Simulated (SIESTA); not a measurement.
An input for SIESTA 5.4.2 (SbAs (Stibarsen)):

run.py

```python
from ase import Atoms
from ase.calculators.siesta import Siesta
from ase.units import Ry, GPa
from ase.calculators.mixing import SumCalculator
from dftd4.ase import DFTD4

atoms = Atoms(
    ['Sb', 'As'],
    cell=[
        [2.01275, 1.1620617543, 3.6123333333],
        [-2.01275, 1.1620617543, 3.6123333333],
        [0.0, -2.3241235086, 3.6123333333],
    ],
    scaled_positions=[
        [0.502802, 0.501335, 0.497486],
        [-0.000393, -0.002747, 0.000705],
    ],
    pbc=True,
)

fdf = {
    'SCFMustConverge': False,
    'DM.InitSpin': ['  1   0.450', '  2   0.000'],
    'OccupationFunction': 'FD',
    'ElectronicTemperature': '0.05 eV',
    'MaxSCFIterations': '50',
    'SCF.Mixer.Method': 'Pulay',
    'SCF.Mixer.Weight': '0.1',
    'SCF.Mixer.History': '10',
    'SCF.DM.Tolerance': '5.0e-05',
    'SCF.H.Tolerance': '1.0e-03 eV',
    'WriteForces': 'true',
    'Charge.Mulliken': 'end',
    'ProjectedDensityOfStates': ['EF -15.0 5.0 0.2 201 eV'],
    'PDOS.kgrid.MonkhorstPack': [' 12   0   0  0.0', '  0  12   0  0.0', '  0   0  12  0.0'],
    'Spin': 'polarized',
    'Spin.Fix': 'true',
    'Spin.Total': '200.0',
}
calc = Siesta(
    label="SbAs",
    command="siesta < PREFIX.fdf > PREFIX.out",
    pseudo_path="pseudos",
    pseudo_qualifier="",
    xc=('GGA', 'PBE'),
    basis_set="SZ",
    mesh_cutoff=500 * Ry,
    energy_shift=0.01 * Ry,
    kpts=[8, 8, 8],
    spin="collinear",
    fdf_arguments=fdf,
)
disp = DFTD4(method="PBE")
atoms.calc = SumCalculator([calc, disp])

print(f"energy = {atoms.get_potential_energy():.6f} eV")
free = (calc.get_potential_energy(atoms, force_consistent=True) + disp.get_potential_energy(atoms))
print(f"free energy = {free:.6f} eV")
print("forces (eV/A):")
print(atoms.get_forces(apply_constraint=False).round(6))
print("stress (GPa, Voigt order, tension positive):", (atoms.get_stress() / GPa).round(4))
```

Potentials or basis: PseudoDojo 0.5 standard (PBE files), SZ (energy shift 0.01 Ry).

Run with:

```console
$ python run.py
```

Question: How does this run end?

Answer: The run stopped without a result. It printed:

Output:

```text
stopping program
Stopping Program from Node:    0
--------------------------------------------------------------------------
MPI_ABORT was invoked on rank 0 in communicator MPI_COMM_WORLD
  Errorcode: 1

NOTE: invoking MPI_ABORT causes Open MPI to kill all MPI processes.
You may or may not see output from other processes, depending on
exactly when Open MPI kills them.
--------------------------------------------------------------------------
Traceback (most recent call last):
ase.calculators.calculator.CalculationFailed: Calculator "siesta" failed with command "siesta < SbAs.fdf > SbAs.out" failed in <dir> with error code 1
```

Among its messages:

```text
Fermid: Not enough states
```

Timing: the SIESTA run behind this (2 atoms in its input) lasted 5.1 s of wall time on one thread of Intel Xeon Platinum 8259CL (Skylake/Cascade Lake). The host was shared with other jobs, which can slow a run.
